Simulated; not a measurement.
The system is NiS.

```
Ni S
1.0
     3.42500    0.00000    0.00000
    -1.71250    2.96614    0.00000
     0.00000    0.00000    5.34000
Ni S
2 2
Direct
  0.00000 0.00000 0.50000
  0.00000 0.00000 0.00000
  0.66667 0.33333 0.75000
  0.33333 0.66667 0.25000
```

Program: an electronic-structure code. Alike in all runs: task single point; level PBE; potentials or basis built-in PAW; spin collinear, ferromagnetic start; cell as given; k mesh 8 × 8 × 4; cutoff (eV) 420; smearing fermi-dirac 0.05 eV.

Question: Order these runs on this cell by their pressure, lowest first.
A. fixed moment (μB) 2.0
B. fixed moment (μB) 3.0
C. fixed moment (μB) 4.0
D. fixed moment (μB) 1.0
E. fixed moment (μB) 2.5

Answer: D (-1.0 GPa), A (0.7 GPa), E (2.2 GPa), B (4.0 GPa), C (8.4 GPa).

Caveats: the total moment is fixed, so each spin has its own Fermi level; the thresholds are loose for stress.

Time and hardware: 5 timed runs behind this (PBE single point; inputs of 4 atoms) took 5.3 to 8.2 s of wall time each (median 6 s), on 2 threads of Intel Xeon Platinum 8375C (Ice Lake). The hosts were shared, so the times are rough. The program was a development build.
